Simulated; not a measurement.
## Bi2Pd

**The experiment.** The Crystallography Open Database holds a cell as deposited of tetragonal Bi2Pd (space group I4/mmm), temperature not stated (1957): a, c = 3.362, 12.983 Å, 24.46 Å³/atom.

Computed with an electronic-structure code (plane waves, PAW, 420 eV cutoff): PBE, scalar-relativistic, no spin polarisation, Γ-centred 14×14×14 mesh, 0.05 eV Gaussian smearing; PAW files: the program's generated set soft_2.

```yaml
crystal:
  lattice:
    - [-1.70845, 1.70845, 6.54346]
    - [1.70845, -1.70845, 6.54346]
    - [1.70845, 1.70845, -6.54346]
  atoms:
    - { symbol: Bi, position: [0.36427, 0.36427, 0.00000] }
    - { symbol: Bi, position: [0.63573, 0.63573, 0.00000] }
    - { symbol: Pd, position: [0.00000, 0.00000, 0.00000] }
```

The chain of runs began from a cell as deposited in COD, expanded in volume.

The geometry was relaxed with PBE and stays fixed; the gap of the first row includes a band path, the others are on their meshes. A negative pressure means that the level wants a smaller cell.

```json
{"level": "PBE", "k-mesh": "14×14×14", "gap (eV)": "metal", "P (GPa)": "0.0", "rough cost (core-min)": "–"}
```

(1) What do the gap and the pressure become under PBE with spin–orbit coupling (14×14×14)?

(2) And under PBEsol (14×14×14): gap, pressure?

(3) Give the gap and the pressure for LDA (14×14×14).

(4) What do the gap and the pressure become under HSE06 (8×8×8)?

(5) What do the gap and the pressure become under r²SCAN (14×14×14, 500 eV)?

Answers:

(1) Gap zero (metallic), pressure 0.9 GPa; cost roughly 6 core-minutes.

(2) Gap zero (metallic), pressure -4.0 GPa; cost of the order of 29 core-seconds.

(3) Gap zero (metallic), pressure -6.2 GPa; cost about 29 core-seconds.

(4) Gap zero (metallic), pressure -2.4 GPa; cost of the order of 9 core-minutes.

(5) Gap zero (metallic), pressure -1.7 GPa; cost about 110 core-seconds.

**Why the levels differ.**

The pressures rise from LDA over PBEsol to PBE. The gradient terms favour an uneven density and so weaken the binding; PBEsol's are smaller than PBE's, and LDA has none.

**Against experiment.** PBE gives 3.417, 13.087 Å and 25.47 Å³/atom, +4.1 % in volume (+1.4 % in length) from the database's cell. The axes miss by +1.6 %, +0.8 %. PBE usually overestimates volumes by a few per cent. Spin–orbit coupling, left out, also moves the volume of such heavy elements' compounds.

The hybrid's mesh is coarser. The hybrid's pressure is less tightly converged. Pressures are a third of the stress tensor's trace; costs are rough, on shared cores (Arm Neoverse V2).
